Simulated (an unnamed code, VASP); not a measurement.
W in VASP and in the unnamed code

```
W
1.0
    -1.58234    1.58234    1.58234
     1.58234   -1.58234    1.58234
     1.58234    1.58234   -1.58234
W
1
Direct
  0.00000 0.00000 0.00000
```

Alike in both runs: task relaxation of cell and atoms; functional PBE; k mesh 20 × 20 × 20; occupations methfessel-paxton of order 1, width 0.1 eV; no spin polarisation.

```csv
,VASP,unnamed code
version,VASP 6.6.1,unnamed code
potentials or method,"VASP PAW PBE potentials, release 64 (W_sv)","scalar-relativistic, plane waves, PAW"
plane-wave cutoff (eV),600,420
valence electrons in the cell,14,14
```

|  | VASP | unnamed code | unnamed code less VASP |
| --- | --- | --- | --- |
| gap on the k mesh at the Fermi level, each at its own relaxed structure (eV) | none | none | - |
| relaxed volume (Å³/atom) | 16.16 | 16.13 | -0.029 |
| relaxed cell length with the largest relative difference (Å) | 2.758 | 2.757 | -0.0017 |
| energy change over the relaxation (meV/atom) | -6 | -5 | +1.0 |

A gap of «none» marks a metal or a gap that the smearing closes.

Spin-orbit coupling is left out, which matters for the levels of W. PBE usually gives volumes a little too large and moduli too small. Zero-point motion and thermal expansion aren't in these numbers.

Cost of the runs:

- unnamed code: 3.1 s of wall time on 4 threads of an Intel Xeon Platinum 8488C (Sapphire Rapids), started by `dft run input.yaml --threads 4 --pin off --max-ram 10240MiB --backend cpu --events-out ev --progress --plain --runs-dir out`.

Each run was timed once on a host shared with other jobs, which can slow it. The unnamed code's time covers its whole relaxation, of 5 steps. The unnamed code was a development build. These times show the scale of the cost.
